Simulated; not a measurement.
**ZrS: what symmetry allows forces and stress to be**

```
Zr S
1.0
     3.75285   -0.01693    0.00000
    -0.01693    3.75285    0.00000
     0.00000    0.00000    6.48125
Zr S
2 2
Direct
  0.00753 0.50753 0.17963
  0.50753 0.00753 0.82037
  0.99247 0.49247 0.69119
  0.49247 0.99247 0.30881
```

Level of theory: DFT PBEsol, scalar-relativistic, plane waves, PAW.

Cutoff 420 eV; k points 10×10×6 on the computed 4-atom cell (Γ-centred); Gaussian smearing, width 0.10 eV; no spin polarisation.

This distorted cell has space group Aem2, with 4 operations.

Question: Without a calculation: in which directions can each atom feel a force?

Answer: A force must be left unchanged by every operation that keeps its atom in place, so it lies in the space that those operations leave fixed. Atoms that the group maps onto each other feel forces of one size.
```json
{"atom": "Zr1", "site symmetry": ".m.", "operations at the site": "2", "equivalent to atom": "1", "allowed force (Cartesian)": "in the plane normal to (0.71, -0.71, 0.00)"}
{"atom": "Zr2", "site symmetry": ".m.", "operations at the site": "2", "equivalent to atom": "1", "allowed force (Cartesian)": "in the plane normal to (0.71, -0.71, 0.00)"}
{"atom": "S3", "site symmetry": ".m.", "operations at the site": "2", "equivalent to atom": "3", "allowed force (Cartesian)": "in the plane normal to (0.71, -0.71, 0.00)"}
{"atom": "S4", "site symmetry": ".m.", "operations at the site": "2", "equivalent to atom": "3", "allowed force (Cartesian)": "in the plane normal to (0.71, -0.71, 0.00)"}
```

That leaves 4 independent force components of 12, tied by 1 condition that the forces sum to zero, so 3 remain. A relaxation in this cell that keeps the symmetry moves the atoms in these directions alone.

Question: And the stress tensor?

Answer: It must be invariant under the point group, which leaves 3 independent components: yz, xz vanish; xx = yy.

Question: Do the computed values obey this?

Answer: Yes. Forces (eV/Å):
```
Zr1 -0.149 -0.149 -0.032
Zr2 -0.149 -0.149  0.032
S3   0.149  0.149  0.676
S4   0.149  0.149 -0.676
```

Stress (GPa, compression positive, xx yy zz yz xz xy): -21.47 -21.47 -16.34 0.00 0.00 0.69. The program imposes the same operations on density, forces and stress, so this confirms the analysis and is no independent test of the calculation.

Timing: the PBEsol single point behind this (4 atoms in its input) took 10 s of wall time on one thread (processor not recorded). The program was a development build.
